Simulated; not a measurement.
TiS, 2 atoms in the cell. The typed cell holds 2 atoms: a = 3.217 Å, b = 3.267 Å, c = 3.267 Å, α = 120.00°, β = 90.00°, γ = 90.00°. The cell comes from a database or a generator and needn't be the stable form of this composition. The cell isn't the ideal one: atoms moved at random, drawn with an rms of 0.05 Å.

- Program: an electronic-structure code
- Task: relaxation of the atoms
- Functional: RPBE
- Potentials or basis: all-electron LAPW, scalar-relativistic
- Basis error allowed: 0.001 eV/atom
- k mesh: 8 × 9 × 9
- Occupations: tetrahedron
- Spin: no spin polarisation
- Hubbard terms: Ti d U = 5.3 eV

Potentials or basis: all-electron LAPW, scalar-relativistic.

Command:

```console
$ dft run input.yaml --threads 1 --pin off --max-ram 3072MiB --backend cpu --events-out ev --progress --plain --runs-dir out
```

Hardware: 1 thread of Intel(R) Xeon(R) Processor @ 2.70GHz (shared host).

**Question.** Estimate the wall time of this run.

**Answer.** It took 7.5 min on 1 thread of Intel(R) Xeon(R) Processor @ 2.70GHz, with other jobs on the host, peak memory 0.73 GiB. Counts: scf iterations 59, plane waves 315, k points 325, bands 17, ion steps 4.
